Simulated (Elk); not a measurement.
ZrRu: Kohn–Sham core eigenvalues

```yaml
crystal:
  lattice:
    - [3.26200, 0.00000, 0.00000]
    - [0.00000, 3.26200, 0.00000]
    - [0.00000, 0.00000, 3.26200]
  atoms:
    - { symbol: Zr, position: [0.50000, 0.50000, 0.50000] }
    - { symbol: Ru, position: [0.00000, 0.00000, 0.00000] }
```

Atoms are numbered in the order listed.

The cell is the one relaxed in the Materials Project (mp-214), not relaxed further here; entries there can be hypothetical.

Level of theory: DFT, PBE, all-electron APW+lo, Dirac cores, scalar-relativistic bands (Elk 11.2.3 with local patches).

Sampling and basis: a Γ-centred 10×10×10 k mesh, Fermi–Dirac smearing of 0.0272 eV, R·Kmax = 8 on the mean sphere radius, lmax = 10, no spin polarisation; no run of a second program bears this one out, and levels, gaps and moments can depend on Elk's basis and start.

Levels are Kohn–Sham eigenvalues in eV below the Fermi level. Cores are solved by the Dirac equation on point nuclei, without Breit or QED terms; the bands are scalar-relativistic. These are initial-state values: measured binding energies are usually larger (except deep s levels of the heaviest atoms), while splittings and shifts carry over better.

Zr1 (sphere radius 2.46 bohr, 37.67 e inside): 1s 17811.6, 2s 2462.6, 2p1/2 2253.7, 2p3/2 2167.9, 3s 398.82, 3p1/2 321.07, 3p3/2 307.40, 3d3/2 170.37, 3d5/2 167.87

(1) List the core levels of Ru2.

(2) What are the spin–orbit splittings of the core shells of Zr1?

Results:

(1) 1s 21922.9, 2s 3148.5, 2p1/2 2909.0, 2p3/2 2778.0, 3s 551.59, 3p1/2 458.67, 3p3/2 436.45, 3d3/2 272.04, 3d5/2 267.71.

(2) 2p 85.8 eV, 3p 13.7 eV, 3d 2.5 eV.

Time and hardware: the Elk run behind this (2 atoms in its input) took 49 s of wall time on one thread of Arm Neoverse V2. The command was `OMP_NUM_THREADS=1 elk`. The host was shared with other jobs.
